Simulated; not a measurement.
# SnS (Cmcm): further runs, part 2 of 2

The steps go on from the part before.

## Step 4: Band structure, LDA

Input file input.yaml:

```yaml
crystal:
  lattice:
    - [2.074, -5.74, 0.0]
    - [2.074, 5.74, 0.0]
    - [0.0, 0.0, 4.177]
  atoms:
    - { symbol: Sn, position: [0.12, 0.88, 0.75] }
    - { symbol: Sn, position: [0.88, 0.12, 0.25] }
    - { symbol: S, position: [0.349, 0.651, 0.75] }
    - { symbol: S, position: [0.651, 0.349, 0.25] }
hamiltonian:
  xc: lda
  pseudopotentials: { kind: paw }
kpoints:
  mp_grid: { grid: [7, 7, 7] }
  band_path:
    path:
      - [[0.0, 0.0, 0.0], [0.2826387658, 0.2826387658, 0.0], [0.0, 0.5, 0.0], [0.0, 0.5, 0.5], [0.2826387658, 0.2826387658, 0.5], [0.0, 0.0, 0.5], [0.0, 0.0, 0.0], [-0.5, 0.5, 0.0], [-0.2826387658, 0.7173612342, 0.0], [-0.2826387658, 0.7173612342, 0.5], [-0.5, 0.5, 0.5], [-0.5, 0.5, 0.0]]
      - [[0.0, 0.0, 0.5], [-0.5, 0.5, 0.5]]
    npoints: 14
scf:
  occupations: { method: fermi_dirac, width: 0.05 }
  n_extra_bands: 10
output:
  forces: true
  stress: true
  eigenvalues: true
  fatbands: false
```

Potentials or basis: built-in PAW.

Launch:

```sh
> dft run input.yaml --threads 2 --pin off --max-ram 5632MiB --backend cpu --events-out ev --progress --plain --runs-dir out
```

The program printed:

```text
Warning: RAYON_NUM_THREADS=2 ignored (pool sized by the plan → 2); use --threads N
scf.n_extra_bands = 10 over 20 filled bands (N_el = 40.0): the run solves 30 bands
Engine: dft, x86_64-unknown-linux-gnu
Pseudopotentials: kind: paw
Pseudopotential: Sn, paw, valence charge 14, recommended cutoff 420 eV (normal), Sn.paw
Pseudopotential: S, paw, valence charge 6, recommended cutoff 420 eV (normal), S.paw
Functional definition: SPW92
  exchange = slater_x
  correlation = pw_c
Crystal: 4 atoms, lattice volume = 99.452 Å³
Basis set: ecut = 420 eV, 1941 PW (Γ)
Bands: 30, of which v1, the nominal top of the filled ones, is band 20 counted from 1 (19 counted from 0)
Symmetry: 8 space group operations
Space group: Cmcm (ITA 63), of the structure as read, at distance tolerance 4.6e-5 Å
k-points: 64 of 343
Non-local potential: Sn, projectors of the file, l = 0: 2, l = 1: 2, l = 2: 2, l = 3: 2
Non-local potential: S, projectors of the file, l = 0: 2, l = 1: 2, l = 2: 2
PAW form: soft (Blöchl's): semilocal exchange-correlation on the pseudo side does not see the compensation charge
PAW frozen core: Sn, regenerated for the run's functional, and the local potential with it (the file was generated under x = pbe(κ = 0.804, μ = 0.2195149727645171), c = pbe(β = 0.06672455060314922))
PAW frozen core: S, regenerated for the run's functional, and the local potential with it (the file was generated under x = pbe(κ = 0.804, μ = 0.2195149727645171), c = pbe(β = 0.06672455060314922))
PAW one-centre angular grid: Sn, 590 points (default); XC on 64 Gauss nodes
PAW one-centre angular grid: S, 110 points (default); XC on 64 Gauss nodes
Initial density: superposition of atomic densities (neutral atoms: chi_scale 0, normalization atom), corrected by the library's trained network
Initial wavefunctions: pseudopotential atomic-orbital guess
Functional: x = slater, c = lda
SCF iter   1: F=—  HF=-13499.833175 eV  |F-HF|=—  |Δ(HF+E_count)|=         —  Δρ=6.67e-3  dr2=6.02e-2  ethr=1.77e-3  ⟨swp⟩=7.5  Hψ=10049  notcnv=0  defer=50
preconditioner: auto → Resta (q_TF=auto, 2.344 Å⁻¹)  ε∞=2.6  [insulator: Δε(μ)=0.774 eV  Ē_g=18.407 eV  σ=0.050 eV  W_gap=1.00  n_scr=26 (ndim 8)  ℏωp=23.5 eV  f_vac=0.000  D(μ)=0.00/eV (n_scr^D=0)  ε∞_Penn≈2.6]
SCF iter   2: F=—  HF=-13499.817353 eV  |F-HF|=—  |Δ(HF+E_count)|=   1.58e-2  Δρ=3.55e-3  dr2=1.82e-2  ethr=1.50e-4  ⟨swp⟩=2.0  Hψ=2777  notcnv=0  defer=132
SCF iter   3: F=—  HF=-13499.812137 eV  |F-HF|=—  |Δ(HF+E_count)|=   5.22e-3  Δρ=5.41e-4  dr2=6.30e-4  ethr=4.55e-5  ⟨swp⟩=2.5  Hψ=2958  notcnv=0  defer=132
SCF iter   4: F=—  HF=-13499.811977 eV  |F-HF|=—  |Δ(HF+E_count)|=   1.61e-4  Δρ=1.89e-4  dr2=6.12e-5  ethr=1.58e-6  ⟨swp⟩=2.0  Hψ=2993  notcnv=0  defer=132
SCF iter   5: F=—  HF=-13499.811955 eV  |F-HF|=—  |Δ(HF+E_count)|=   2.20e-5  Δρ=3.38e-5  dr2=7.95e-7  ethr=1.53e-7  ⟨swp⟩=2.0  Hψ=3005  notcnv=0  defer=132
SCF iter   6: F=—  HF=-13499.811954 eV  |F-HF|=—  |Δ(HF+E_count)|=   3.16e-7  Δρ=1.51e-5  dr2=2.10e-7  ethr=2.50e-10  ⟨swp⟩=10.6  Hψ=10531  notcnv=0
SCF iter   7: F=-13499.811954 eV  HF=-13499.811954 eV  |F-HF|=5.17e-10  |Δ(HF+E_count)|=   1.12e-7  Δρ=2.17e-6  dr2=3.88e-9  ethr=2.50e-10  ⟨swp⟩=4.7  Hψ=5881  notcnv=0
SCF 1 converged in 7 iterations: F = -13499.811954 eV  dr2 = 3.88e-9
NSCF: frozen V_eff on 170 k-points
SCF converged after 7 iterations
Free energy (F): -13499.811954 eV
Harris-Foulkes:  -13499.811954 eV  (|F-HF|=5.17e-10)
Internal energy: -13499.811947 eV  (E = F + TS)
E sigma→0 (E₀):  -13499.811950 eV
Entropy (-TS):   -0.000007 eV (-0.002 meV/atom)
Fermi energy:    7.858567 eV
--- Per-component energies (eV) ---
  E_band       = -225.338445
  E_kinetic    = 582.828598
  E_local      = -2182.623066  (includes V_loc(G=0)·N_el)
  E_nonlocal   = 2.094686
  E_hartree    = 1227.522930
  E_xc         = -950.097113
  E_vxc        = -371.542053  (∫ρ·V_xc dr)
  E_paw        = -9121.132592  (= ΣΔE_a)
  E_vpaw       = -711.143024  (= ΣTr[D̂ρ^β])
  E_aug_tail   = 0.000002  (compensation charges beyond the density's cutoff)
  E_ewald      = -3059.561584
  E_core_change = 1.156192  (= ΣΔE_core)
  E_smearing   = -0.000007  (= −TS)
  E_closure    = -0.000000  (closes the sum)
  Σ components = -13499.811954   (vs F -13499.811954, Δ=0.00e0)
--- Forces (eV/Å), atoms counted from 1 ---
  atom   1  Sn     0.00000000    -0.56824148     0.00000000
  atom   2  Sn     0.00000000     0.56824148     0.00000000
  atom   3  S      0.00000000     0.14773091     0.00000000
  atom   4  S      0.00000000    -0.14773091     0.00000000
  max |Σ_I F_I| component: 0.00e0 eV/Å
--- Stress (GPa, compression-positive) ---
       -6.214261       0.000000       0.000000
        0.000000      -4.755906       0.000000
        0.000000       0.000000      -6.254191
  P = ⅓ Tr σ = -5.7415 GPa (-57.415 kbar)
--- Band table (eV; the first three rows and the last of 64) ---
  k-point 0: bands = ["-13.6557", "-13.6552", "-13.6360", "-13.6352", "-13.6305", "-13.6177", "-13.5927", "-13.5916", "-13.5839", "-13.5477", "-5.8236", "-4.0988", "1.5713", "1.8766", "3.0650", "4.0956", "4.5361", "5.3766", "5.8655", "6.9906", "11.3205", "11.3475", "11.5426", "11.8550", "12.5455", "13.1435", "13.1766", "13.8165", "14.5943", "16.3355"]
  k-point 1: bands = ["-13.6540", "-13.6512", "-13.6380", "-13.6361", "-13.6332", "-13.6125", "-13.5933", "-13.5902", "-13.5834", "-13.5515", "-5.7128", "-4.1139", "1.1916", "1.8014", "2.9377", "4.4129", "4.6761", "5.4927", "6.0933", "6.8428", "10.7862", "10.8158", "11.4831", "11.8357", "12.1377", "12.3243", "13.2441", "14.5002", "15.0679", "16.7730"]
  k-point 2: bands = ["-13.6504", "-13.6465", "-13.6422", "-13.6389", "-13.6302", "-13.6012", "-13.5964", "-13.5872", "-13.5826", "-13.5613", "-5.3999", "-4.2159", "0.6210", "1.3475", "3.0839", "4.7483", "5.0656", "5.7645", "6.6010", "6.6236", "9.7663", "9.8618", "9.9995", "10.9270", "12.3420", "12.7299", "13.7741", "15.5583", "16.0769", "17.3841"]
  k-point 63: bands = ["-13.6494", "-13.6448", "-13.6428", "-13.6395", "-13.6222", "-13.6155", "-13.5902", "-13.5832", "-13.5742", "-13.5679", "-4.8260", "-4.5195", "-0.2388", "0.2412", "5.3607", "5.4047", "5.8056", "5.9040", "6.3914", "6.9007", "8.7653", "9.6636", "9.8312", "10.2968", "10.4970", "11.2317", "15.2258", "15.3779", "15.7682", "16.2064"]
```

bands.tsv:

```text
# k_distance	band_0	band_1	band_2	band_3	band_4	band_5	band_6	band_7	band_8	band_9	band_10	band_11	band_12	band_13	band_14	band_15	band_16	band_17	band_18	band_19	band_20	band_21	band_22	band_23	band_24	band_25	band_26	band_27	band_28	band_29
[... 190 lines left out ...]
7.675454	-21.505581	-21.505581	-21.499981	-21.499981	-21.477333	-21.477333	-21.445354	-21.445354	-21.428940	-21.428940	-12.509559	-12.509559	-7.941736	-7.941736	-2.198716	-2.198716	-2.058214	-2.058214	-1.383113	-1.383113	1.456861	1.456861	2.132515	2.132515	2.820901	2.820901	7.524602	7.524602	7.913492	7.913492
7.714548	-21.505585	-21.505585	-21.499934	-21.499934	-21.477422	-21.477422	-21.445400	-21.445400	-21.428834	-21.428834	-12.508672	-12.508672	-7.948252	-7.948252	-2.200253	-2.200253	-2.016896	-2.016896	-1.406198	-1.406198	1.456544	1.456544	2.140081	2.140081	2.804510	2.804510	7.501930	7.501930	7.893797	7.893797
```

Wall time 20 s (2 threads of Intel Xeon at 2.70GHz, shared host); peak memory 0.51 GiB.

Results:

| Property | Result |
| --- | --- |
| Free energy | -13499.8120 eV |
| Pressure | -5.7 GPa |
| Largest force | 0.568 eV/Å |
| Band gap on the k mesh | 0.81 eV, indirect (least direct gap 0.93 eV) |
| Band gap along the path | 0.54 eV, indirect (least direct gap 0.56 eV) |

Forces on the atoms (eV/Å):
```
Sn   0.000 -0.568  0.000
Sn   0.000  0.568  0.000
S    0.000  0.148  0.000
S    0.000 -0.148  0.000
```

Levels at the corners of the path, in eV from the valence-band top:
```csv
point,band 16,band 17,band 18,band 19,band 20,band 21,band 22,band 23,band 24,band 25
Γ,-3.42,-2.98,-2.14,-1.65,-0.53,3.80,3.83,4.02,4.34,5.03
X,-1.91,-1.73,-1.71,-1.28,-0.06,1.19,1.20,1.89,2.38,3.12
S,-2.67,-1.89,-1.70,-0.78,-0.23,1.38,1.42,1.46,2.75,3.23
R,-4.82,-3.66,-3.66,-1.69,-1.69,2.56,2.56,4.41,4.41,6.45
A,-4.96,-3.05,-3.05,-1.78,-1.78,2.44,2.44,4.66,4.66,5.81
Z,-3.50,-1.73,-1.73,-0.39,-0.39,1.18,1.18,1.93,1.93,5.16
Γ,-3.42,-2.98,-2.14,-1.65,-0.53,3.80,3.83,4.02,4.34,5.03
Y,-3.04,-2.18,-1.97,-1.63,-0.58,0.54,3.30,3.95,4.35,4.66
X1,-1.91,-1.73,-1.71,-1.28,-0.06,1.19,1.20,1.89,2.38,3.12
A1,-4.96,-3.05,-3.05,-1.78,-1.78,2.44,2.44,4.66,4.66,5.81
T,-1.86,-1.68,-1.68,-1.07,-1.07,1.80,1.80,2.48,2.48,3.14
Y,-3.04,-2.18,-1.97,-1.63,-0.58,0.54,3.30,3.95,4.35,4.66
Z,-3.50,-1.73,-1.73,-0.39,-0.39,1.18,1.18,1.93,1.93,5.16
T,-1.86,-1.68,-1.68,-1.07,-1.07,1.80,1.80,2.48,2.48,3.14
```

Caveat: the k mesh misses the band edges, so the gap on the mesh is wider than the one along the path; spin-orbit coupling is left out, which moves the levels of the heavy elements; the cell was measured hot, at 905 K; the PAW data sets come from PBE, with cores solved anew for the run's functional, which leaves a small shift of forces and pressure.

## Step 5: The runs side by side

| level | spin | k mesh | gap on the mesh (eV) | pressure (GPa) | largest force (eV/Å) |
| --- | --- | --- | --- | --- | --- |
| PBE | off | 7 × 7 × 7 | 0.85 | -1.4 | 0.43 |
| PBE | SOC, no magnetisation | 5 × 5 × 5 | - | -1.4 | 0.43 |
| LDA | off | 7 × 7 × 7 | 0.81 | -5.7 | 0.57 |

Alike in all rows: task band structure; potentials or basis built-in PAW; cell as given; cutoff (eV) 420; smearing fermi-dirac 0.05 eV.

The pressure there spans -5.7 GPa (LDA) to -1.4 GPa (PBE); a positive pressure means that this level wants a larger cell, a negative one a smaller.

Caveats: the cell was measured hot, at 905 K; the k mesh misses the band edges, so the gap on the mesh is wider than the one along the path (some runs); spin-orbit coupling is left out, which moves the levels of the heavy elements (some runs); the PAW data sets come from PBE, with cores solved anew for the run's functional, which leaves a small shift of forces and pressure (some runs).

Absolute energies hang on the potentials; compare differences alone.
